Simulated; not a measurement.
# MoS2: a series of runs

Aim: see how the results for MoS2 move with the level of theory and the settings. Levels: PBEsol+D3(BJ), PBEsol+D4. Tasks: relaxation of cell and atoms.

Everything below comes from runs of the program. Logs are shortened: lines on timing, memory, paths and dates and some standing lists are left out, and cuts for length are marked.

**1. The slab as given**

The cell holds a slab with vacuum, 6 atoms: a = 3.185 Å, b = 3.185 Å, c = 21.671 Å, α = 90.00°, β = 90.00°, γ = 120.00°.

**2. Relaxation of cell and atoms, PBEsol+D3(BJ)**

input.yaml reads:

```yaml
crystal:
  lattice:
    - [3.184541456, 0.0, 0.0]
    - [-1.592270728, 2.7578938003, 0.0]
    - [0.0, 0.0, 21.67053472]
  atoms:
    - { symbol: Mo, position: [0.3333333333, 0.6666666667, 0.85116023] }
    - { symbol: Mo, position: [0.6666666667, 0.3333333333, 0.14883977] }
    - { symbol: S, position: [0.6666666667, 0.3333333333, 0.77962539] }
    - { symbol: S, position: [0.3333333333, 0.6666666667, 0.077251] }
    - { symbol: S, position: [0.6666666667, 0.3333333333, 0.922749] }
    - { symbol: S, position: [0.3333333333, 0.6666666667, 0.22037461] }
hamiltonian:
  xc: pbesol
  pseudopotentials: { kind: paw }
  dispersion: d3bj
kpoints:
  mp_grid: { grid: [10, 10, 2] }
scf:
  occupations: { method: fermi_dirac, width: 0.05 }
output:
  forces: true
  stress: true
relax:
  f_tol: 0.01
  max_steps: 40
  cell: { stress_tol: 0.05 }
```

Potentials or basis: built-in PAW.

Run with:

```console
$ dft run input.yaml --threads 2 --pin off --max-ram 5632MiB --backend cpu --events-out ev --progress --plain --runs-dir out
```

What it wrote:

```text
Warning: RAYON_NUM_THREADS=2 ignored (pool sized by the plan → 2); use --threads N
Engine: dft, x86_64-unknown-linux-gnu
Pseudopotentials: kind: paw
Pseudopotential: Mo, paw, valence charge 14, recommended cutoff 420 eV (normal), Mo.paw
Pseudopotential: S, paw, valence charge 6, recommended cutoff 420 eV (normal), S.paw
Functional definition: PBEsol
  exchange = pbesol_x
  correlation = pbesol_c
Crystal: 6 atoms, lattice volume = 190.324 Å³
Basis set: ecut = 420 eV, 3721 PW (Γ), exchange–correlation on 48×48×300 points (8 copies of the dense FFT grid, shifted against one another)
Bands: 32, of which v1, the nominal top of the filled ones, is band 26 counted from 1 (25 counted from 0)
Symmetry: 12 space group operations
Space group: P-3m1 (ITA 164), of the structure as read, at distance tolerance 5.8e-5 Å
k-points: 28 of 200
Non-local potential: Mo, projectors of the file, l = 0: 3, l = 1: 2, l = 2: 2, l = 3: 1
Non-local potential: S, projectors of the file, l = 0: 2, l = 1: 2, l = 2: 2
PAW form: soft (Blöchl's): semilocal exchange-correlation on the pseudo side does not see the compensation charge
PAW frozen core: Mo, regenerated for the run's functional, and the local potential with it (the file was generated under x = pbe(κ = 0.804, μ = 0.2195149727645171), c = pbe(β = 0.06672455060314922))
PAW frozen core: S, regenerated for the run's functional, and the local potential with it (the file was generated under x = pbe(κ = 0.804, μ = 0.2195149727645171), c = pbe(β = 0.06672455060314922))
PAW one-centre angular grid: Mo, 590 points (default); XC on 64 Gauss nodes
PAW one-centre angular grid: S, 110 points (default); XC on 64 Gauss nodes
Initial density: superposition of atomic densities (neutral atoms: chi_scale 0, normalization atom), corrected by the library's trained network
Initial wavefunctions: pseudopotential atomic-orbital guess
Functional: x = pbesol(κ = 0.804, μ = 0.12345679012345678), c = pbesol(β = 0.046)
SCF iter   1: F=—  HF=-13342.019038 eV  |F-HF|=—  |Δ(HF+E_count)|=         —  Δρ=5.48e-3  dr2=1.03e-1  ethr=1.77e-3  ⟨swp⟩=8.9  Hψ=4767  notcnv=0
preconditioner: auto → none  [insulator: Δε(μ)=1.324 eV  Ē_g=7.681 eV  σ=0.050 eV  W_gap=1.00  n_scr=14 (ndim 8)  ℏωp=16.1 eV  f_vac=0.413  D(μ)=0.00/eV (n_scr^D=0)  ε∞_Penn≈5.4]
SCF iter   2: F=—  HF=-13342.124657 eV  |F-HF|=—  |Δ(HF+E_count)|=   1.06e-1  Δρ=8.50e-3  dr2=1.08e0  ethr=1.98e-4  ⟨swp⟩=4.0  Hψ=2251  notcnv=0  defer=8  recentre
SCF iter   3: F=—  HF=-13342.016622 eV  |F-HF|=—  |Δ(HF+E_count)|=   1.08e-1  Δρ=3.58e-3  dr2=4.26e-2  ethr=1.98e-4  ⟨swp⟩=3.8  Hψ=1959  notcnv=0  defer=1
SCF iter   4: F=—  HF=-13342.017155 eV  |F-HF|=—  |Δ(HF+E_count)|=   5.32e-4  Δρ=2.17e-3  dr2=7.90e-3  ethr=8.20e-5  ⟨swp⟩=2.0  Hψ=1196  notcnv=0  defer=1
SCF iter   5: F=—  HF=-13342.019293 eV  |F-HF|=—  |Δ(HF+E_count)|=   2.14e-3  Δρ=6.88e-4  dr2=3.26e-4  ethr=1.52e-5  ⟨swp⟩=2.2  Hψ=1324  notcnv=0  defer=1
SCF iter   6: F=—  HF=-13342.019594 eV  |F-HF|=—  |Δ(HF+E_count)|=   3.01e-4  Δρ=2.12e-4  dr2=1.30e-4  ethr=6.26e-7  ⟨swp⟩=2.7  Hψ=1533  notcnv=0  defer=2
SCF iter   7: F=—  HF=-13342.019615 eV  |F-HF|=—  |Δ(HF+E_count)|=   2.09e-5  Δρ=5.42e-5  dr2=9.68e-6  ethr=2.50e-7  ⟨swp⟩=2.2  Hψ=1195  notcnv=0  defer=2
SCF iter   8: F=—  HF=-13342.019485 eV  |F-HF|=—  |Δ(HF+E_count)|=   1.30e-4  Δρ=1.17e-5  dr2=1.79e-7  ethr=1.86e-8  ⟨swp⟩=2.2  Hψ=1382  notcnv=0  defer=2
SCF iter   9: F=-13342.019485 eV  HF=-13342.019485 eV  |F-HF|=6.86e-9  |Δ(HF+E_count)|=   4.77e-8  Δρ=2.36e-6  dr2=1.42e-8  ethr=1.92e-10  ⟨swp⟩=5.3  Hψ=3651  notcnv=0
SCF 1 converged in 9 iterations: F = -13342.019485 eV  dr2 = 1.42e-8
relax step   1: F+E_penalty+E_count = -13342.01948529 eV  Δ(F+E_penalty+E_count) = +0.000e0 eV  max|allowed force component| = 1.977e-1 eV/Å  Δτ_max = 0.0000 Å  P = -3.182 GPa  Ω = 190.324 Å³  (9 SCF iters, dr2 threshold 1.00e-7 eV, accepted)
Crystal: 6 atoms, lattice volume = 171.718 Å³
Basis set: ecut = 420 eV, 3335 PW (Γ), exchange–correlation on 48×48×300 points (8 copies of the dense FFT grid, shifted against one another)
Initial density: handed on by an earlier stage of this run
Initial wavefunctions: those handed on with the density
iter 1 solved again at ethr=4.81e-4 eV; its pass at ethr=3.10e-3 eV (dr2=2.50e-1 eV) is discarded
SCF iter   1: F=—  HF=-13342.181869 eV  |F-HF|=—  |Δ(HF+E_count)|=         —  Δρ=1.31e-2  dr2=2.54e-1  ethr=4.81e-4  ⟨swp⟩=2.1  Hψ=5949  notcnv=0
preconditioner: auto → none  [insulator: Δε(μ)=1.359 eV  Ē_g=8.040 eV  σ=0.050 eV  W_gap=1.00  n_scr=14 (ndim 8)  ℏωp=17.0 eV  f_vac=0.410  D(μ)=0.00/eV (n_scr^D=0)  ε∞_Penn≈5.5]
SCF iter   2: F=—  HF=-13342.196186 eV  |F-HF|=—  |Δ(HF+E_count)|=   1.43e-2  Δρ=7.41e-3  dr2=9.47e-1  ethr=4.81e-4  ⟨swp⟩=4.8  Hψ=1952  notcnv=0  defer=7  recentre
SCF iter   3: F=—  HF=-13342.188363 eV  |F-HF|=—  |Δ(HF+E_count)|=   7.82e-3  Δρ=1.03e-2  dr2=7.90e-1  ethr=4.81e-4  ⟨swp⟩=5.1  Hψ=2024  notcnv=0  defer=25
SCF iter   4: F=—  HF=-13342.115713 eV  |F-HF|=—  |Δ(HF+E_count)|=   7.26e-2  Δρ=3.68e-3  dr2=1.12e-2  ethr=4.81e-4  ⟨swp⟩=4.2  Hψ=1493  notcnv=0  defer=25
SCF iter   5: F=—  HF=-13342.114517 eV  |F-HF|=—  |Δ(HF+E_count)|=   1.20e-3  Δρ=1.81e-3  dr2=6.97e-3  ethr=2.15e-5  ⟨swp⟩=2.2  Hψ=1635  notcnv=0  defer=22
SCF iter   6: F=—  HF=-13342.113618 eV  |F-HF|=—  |Δ(HF+E_count)|=   8.99e-4  Δρ=4.65e-4  dr2=1.98e-4  ethr=1.34e-5  ⟨swp⟩=2.0  Hψ=1183  notcnv=0  defer=22
SCF iter   7: F=—  HF=-13342.113546 eV  |F-HF|=—  |Δ(HF+E_count)|=   7.18e-5  Δρ=1.83e-4  dr2=3.54e-5  ethr=3.80e-7  ⟨swp⟩=2.0  Hψ=1622  notcnv=0  defer=22
[... 388 lines left out ...]
iter 4 did not close the SCF: its close was put off for the readings that it lacked (scf_convergence_deferred on its scf_iter line)
SCF iter   4: F=-13342.660433 eV  HF=-13342.660433 eV  |F-HF|=2.77e-8  |Δ(HF+E_count)|=   1.93e-8  Δρ=9.14e-6  dr2=6.50e-8  ethr=2.77e-9  ⟨swp⟩=2.6  Hψ=1587  notcnv=0
iter 5 did not close the SCF: its close was put off for the readings that it lacked (scf_convergence_deferred on its scf_iter line)
SCF iter   5: F=-13342.660433 eV  HF=-13342.660433 eV  |F-HF|=2.17e-9  |Δ(HF+E_count)|=   3.44e-8  Δρ=1.87e-6  dr2=5.51e-9  ethr=1.25e-10  ⟨swp⟩=2.0  Hψ=1240  notcnv=0
SCF iter   6: F=-13342.660433 eV  HF=-13342.660433 eV  |F-HF|=1.82e-10  |Δ(HF+E_count)|=   3.49e-9  Δρ=4.40e-7  dr2=5.62e-10  ethr=1.06e-11  ⟨swp⟩=2.0  Hψ=2830  notcnv=0
SCF 30 converged in 6 iterations: F = -13342.660433 eV  dr2 = 5.62e-10
relax step  30: F+E_penalty+E_count = -13342.66043284 eV  Δ(F+E_penalty+E_count) = -2.077e-4 eV  max|allowed force component| = 2.607e-3 eV/Å  Δτ_max = 0.0104 Å  P = +0.006 GPa  Ω = 98.025 Å³  energy of the carried Pulay correction = +5.325e-3 eV  (6 SCF iters, dr2 threshold 1.18e-7 eV, accepted)
Basis set: ecut = 420 eV, 1887 PW (Γ), exchange–correlation on 48×48×160 points (8 copies of the dense FFT grid, shifted against one another)
Initial wavefunctions: pseudopotential atomic-orbital guess (no wavefunctions were taken with the density)
iter 1 solved again at ethr=1.96e-7 eV; its pass at ethr=3.10e-3 eV (dr2=1.02e-4 eV) is discarded
SCF iter   1: F=—  HF=-13342.658026 eV  |F-HF|=—  |Δ(HF+E_count)|=         —  Δρ=2.64e-4  dr2=6.73e-6  ethr=1.96e-7  ⟨swp⟩=3.1  Hψ=6464  notcnv=0
SCF iter   2: F=—  HF=-13342.658007 eV  |F-HF|=—  |Δ(HF+E_count)|=   1.84e-5  Δρ=1.37e-4  dr2=1.75e-6  ethr=1.29e-8  ⟨swp⟩=1.3  Hψ=1072  notcnv=0
SCF iter   3: F=—  HF=-13342.658012 eV  |F-HF|=—  |Δ(HF+E_count)|=   4.82e-6  Δρ=4.29e-6  dr2=6.49e-9  ethr=3.37e-9  ⟨swp⟩=3.0  Hψ=1622  notcnv=0
SCF iter   4: F=—  HF=-13342.658012 eV  |F-HF|=—  |Δ(HF+E_count)|=   2.41e-9  Δρ=7.77e-7  dr2=4.38e-10  ethr=1.25e-11  ⟨swp⟩=2.2  Hψ=1295  notcnv=0
iter 5 did not close the SCF: its close was put off for the readings that it lacked (scf_convergence_deferred on its scf_iter line)
SCF iter   5: F=-13342.658012 eV  HF=-13342.658012 eV  |F-HF|=1.82e-12  |Δ(HF+E_count)|=  2.36e-11  Δρ=8.48e-8  dr2=7.50e-12  ethr=1.00e-12  ⟨swp⟩=2.5  Hψ=1454  notcnv=0
SCF iter   6: F=-13342.658012 eV  HF=-13342.658012 eV  |F-HF|=0.00e0  |Δ(HF+E_count)|=    0.00e0  Δρ=1.98e-8  dr2=8.19e-13  ethr=1.00e-12  ⟨swp⟩=2.4  Hψ=2711  notcnv=0
SCF 31 converged in 6 iterations: F = -13342.658012 eV  dr2 = 8.19e-13
relax step  31: F+E_penalty+E_count = -13342.65801231 eV  Δ(F+E_penalty+E_count) = +2.421e-3 eV  max|allowed force component| = 3.000e-3 eV/Å  Δτ_max = 0.0000 Å  P = +0.007 GPa  Ω = 98.025 Å³  stress off target by 9.74e-3 GPa  SCF on the basis re-selected at this cell (its energy is not comparable with the rows above)  (6 SCF iters)
basis re-selected at this cell: Δ(F+E_penalty+E_count) = +2.421e-3 eV, ΔP = +0.001 GPa vs the last step (what re-selecting the basis moved, of the pressure what is left beyond the Pulay correction that the steps carried, after the strain that the cell walked since its last selection, with what the two solves' SCF thresholds leave and, on support functions, any second-order correction that the steps lacked; it is no measure of the basis error at this ecutwfc). The dense FFT grid was sized anew with the basis: this SCF ran on 24×24×80 points, the steps before it on 24×24×150, so part of this shift can come from that change (see relax.cell in the input reference). This SCF's stress stands 9.74e-3 GPa from its target on what of the cell is left free (relax.cell.stress_tol is 5.00e-2 GPa) and its largest allowed force component is 3.00e-3 eV/Å (relax.f_tol is 1.00e-2 eV/Å): within both
SCF converged after 6 iterations
Free energy (F): -13342.658012 eV
Harris-Foulkes:  -13342.658012 eV  (|F-HF|=0.00e0)
Internal energy: -13342.657953 eV  (E = F + TS)
E sigma→0 (E₀):  -13342.657983 eV
Entropy (-TS):   -0.000060 eV (-0.010 meV/atom)
Fermi energy:    12.733714 eV
--- Per-component energies (eV) ---
  E_band       = -242.258398
  E_kinetic    = 1317.941286
  E_local      = -3510.235115  (includes V_loc(G=0)·N_el)
  E_nonlocal   = 403.285345
  E_hartree    = 1334.433808
  E_xc         = -753.717638
  E_vxc        = -812.318353  (∫ρ·V_xc dr)
  E_paw        = -8624.083422  (= ΣΔE_a)
  E_vpaw       = -309.799273  (= ΣTr[D̂ρ^β])
  E_aug_tail   = 0.000064  (compensation charges beyond the density's cutoff)
  E_ewald      = -3508.533641
  E_disp       = -2.415035  (pairwise vdW)
  E_core_change = 0.666396  (= ΣΔE_core)
  E_smearing   = -0.000060  (= −TS)
  E_closure    = 0.000000  (closes the sum)
  Σ components = -13342.658012   (vs F -13342.658012, Δ=0.00e0)
--- Forces (eV/Å), atoms counted from 1 ---
  atom   1  Mo     0.00000000     0.00000000    -0.00158353
  atom   2  Mo     0.00000000    -0.00000000     0.00158353
  atom   3  S     -0.00000000     0.00000000    -0.00299995
  atom   4  S      0.00000000    -0.00000000     0.00164759
  atom   5  S     -0.00000000     0.00000000    -0.00164759
  atom   6  S     -0.00000000    -0.00000000     0.00299995
  max |Σ_I F_I| component: 4.63e-18 eV/Å
--- Stress (GPa, compression-positive) ---
        0.009744       0.000000      -0.000000
        0.000000       0.009744       0.000000
       -0.000000       0.000000       0.000037
  P = ⅓ Tr σ = 0.0065 GPa (0.065 kbar)
--- Relaxed structure (30 steps of the walk, 29 accepted, 1 SCFs on fresh bases) ---
  F+E_penalty+E_count = -13342.65801231 eV   max|allowed force component| = 3.000e-3 eV/Å   (the final SCF, on the basis selected at the relaxed cell)
  cell:  # Å, volume = 98.0246 Å³
    - [3.1088930031131317, 8.529940892917823e-34, -3.1276449940698685e-33]
    - [-1.5544465015565658, 2.692380318343666, -7.083020346222128e-32]
    - [-2.128335911851093e-32, -5.688461437129285e-31, 11.710967681167906]
  atoms:
    - { symbol: Mo, position: [0.33333333333333337, 0.6666666666666667, 0.750145448465646] }
    - { symbol: Mo, position: [0.6666666666666667, 0.33333333333333337, 0.24985455153435385] }
    - { symbol: S, position: [0.6666666666666667, 0.33333333333333337, 0.6166596771458911] }
    - { symbol: S, position: [0.33333333333333337, 0.6666666666666667, 0.11636756842014556] }
    - { symbol: S, position: [0.6666666666666667, 0.33333333333333337, 0.8836324315798546] }
    - { symbol: S, position: [0.33333333333333337, 0.6666666666666667, 0.383340322854109] }
```

Run time: 5.5 min. Hardware: 2 threads of Intel Xeon at 2.50GHz (Skylake/Cascade Lake), shared host; peak memory 0.55 GiB.

What came out:

```yaml
Free_energy: -13342.6580 eV
Relaxed_volume: 16.34 Å³/atom
Relaxed_cell: a = 3.109 Å, b = 3.109 Å, c = 11.711 Å, α = 90.00°, β = 90.00°, γ = 120.00°
Space_group_after_relaxing_to_0.05_Å: P6_3/mmc (No. 194)
Energy_gained_by_relaxing: 106.4 meV/atom
Ionic_steps: 30
Band_gap_on_the_k_mesh: 0.57 eV
```

Forces on the atoms (eV/Å):
```
Mo   0.000  0.000 -0.002
Mo   0.000  0.000  0.002
S    0.000  0.000 -0.003
S    0.000  0.000  0.002
S    0.000  0.000 -0.002
S    0.000  0.000  0.003
```

The path:
| step | energy change (eV) | largest force (eV/Å) | volume (Å³) |
| --- | --- | --- | --- |
| 1 | 0.0000 | 0.1977 | 190.32 |
| 2 | -0.0941 | 0.3474 | 171.72 |
| 3 | -0.1642 | 0.2693 | 176.10 |
| 4 | -0.1677 | 0.4422 | 178.24 |
| 5 | -0.1844 | 0.0382 | 178.05 |
| 6 | -0.1855 | 0.0044 | 176.32 |
| 7 | -0.1856 | 0.0060 | 175.89 |
| 8 | -0.1864 | 0.0304 | 171.76 |
| 9 | -0.1873 | 0.0867 | 166.10 |
| 10 | -0.1889 | 0.0963 | 162.66 |
| 11 | -0.1933 | 0.0431 | 156.96 |
| 12 | -0.1969 | 0.1161 | 151.30 |
| 13 | -0.1975 | 0.2277 | 146.93 |
| 14 | -0.2037 | 0.1678 | 139.28 |
| 15 | -0.2157 | 0.1392 | 137.00 |
| 16 | -0.2274 | 0.1085 | 132.14 |
| 17 | -0.2415 | 0.0644 | 127.91 |
| 18 | -0.2584 | 0.1674 | 123.68 |
| 19 | -0.2811 | 0.1841 | 120.07 |
| 20 | -0.3084 | 0.2922 | 116.45 |
| 21 | -0.3436 | 0.2776 | 113.36 |
| 22 | -0.3898 | 0.2719 | 110.09 |
| 23 | -0.4441 | 0.2538 | 107.16 |
| 24 | -0.5050 | 0.2541 | 104.37 |
| 25 | -0.5680 | 0.2506 | 101.57 |
| 26 | -0.6172 | 0.1686 | 99.29 |
| 27 | -0.6323 | 0.1971 | 98.45 |
| 28 | -0.6407 | 0.0268 | 98.02 |
| 29 | -0.6409 | 0.0026 | 98.02 |
| 30 | -0.6385 | 0.0030 | 98.02 |

Final structure:
```
Mo S
1.0
     3.10889    0.00000    0.00000
    -1.55445    2.69238    0.00000
     0.00000    0.00000   11.71097
Mo S
2 4
Direct
  0.33333 0.66667 0.75015
  0.66667 0.33333 0.24985
  0.66667 0.33333 0.61666
  0.33333 0.66667 0.11637
  0.66667 0.33333 0.88363
  0.33333 0.66667 0.38334
```

Caveat: the volume moved by over 15 %; the plane-wave basis is chosen anew once the cell has moved, so the energies of steps on either side of that aren't comparable; the PAW data sets come from PBE, with cores solved anew for the run's functional, which leaves a small shift of forces and pressure. PBEsol gaps usually lie below the measured ones, often by a third to a half.

**3. Relaxation of cell and atoms, PBEsol+D4**

input.yaml, as its differences from that of step 2:

```diff
@@ -15,3 +15,3 @@
   pseudopotentials: { kind: paw }
-  dispersion: d3bj
+  dispersion: d4
 kpoints:
```

Potentials or basis: built-in PAW.

Run with:

```console
$ dft run input.yaml --threads 2 --pin off --max-ram 5632MiB --backend cpu --events-out ev --progress --plain --runs-dir out
```

Wall time 60 s (2 threads of Intel Xeon at 2.50GHz (Skylake/Cascade Lake), shared host); peak memory 0.55 GiB.

The run converged. Its results:

| Property | Result |
| --- | --- |
| Free energy | -13341.5760 eV |
| Relaxed volume | 30.21 Å³/atom |
| Relaxed cell | a = 3.124 Å, b = 3.124 Å, c = 21.449 Å, α = 90.00°, β = 90.00°, γ = 120.00° |
| Space group after relaxing (to 0.05 Å) | P-3m1 (No. 164) |
| Energy gained by relaxing | 19.6 meV/atom |
| Ionic steps | 6 |
| Largest force after relaxing | 0.007 eV/Å |
| Band gap on the k mesh | 1.17 eV |

Forces in eV/Å, atoms in the order of the input:
```
Mo   0.000  0.000 -0.002
Mo   0.000  0.000  0.002
S    0.000  0.000 -0.005
S    0.000  0.000 -0.007
S    0.000  0.000  0.007
S    0.000  0.000  0.005
```

The path:
```tsv
step	energy change (eV)	largest force (eV/Å)	volume (Å³)
1	0.0000	0.1851	190.32
2	-0.0376	0.3291	173.52
3	-0.1058	0.1849	179.91
4	-0.1116	0.2560	182.58
5	-0.1177	0.0065	181.28
6	-0.1173	0.0067	181.28
```

Final structure:
```xyz
6
Lattice="3.1240 0.0000 0.0000 -1.5620 2.7054 0.0000 0.0000 0.0000 21.4489" Properties=species:S:1:pos:R:3 pbc="T T T"
Mo    0.0000    1.8036   18.4661
Mo    1.5620    0.9018    2.9827
S     1.5620    0.9018   16.9054
S     0.0000    1.8036    1.4214
S     1.5620    0.9018   20.0275
S     0.0000    1.8036    4.5435
```

Caveat: the plane-wave basis is chosen anew once the cell has moved, so the energies of steps on either side of that aren't comparable; the PAW data sets come from PBE, with cores solved anew for the run's functional, which leaves a small shift of forces and pressure.
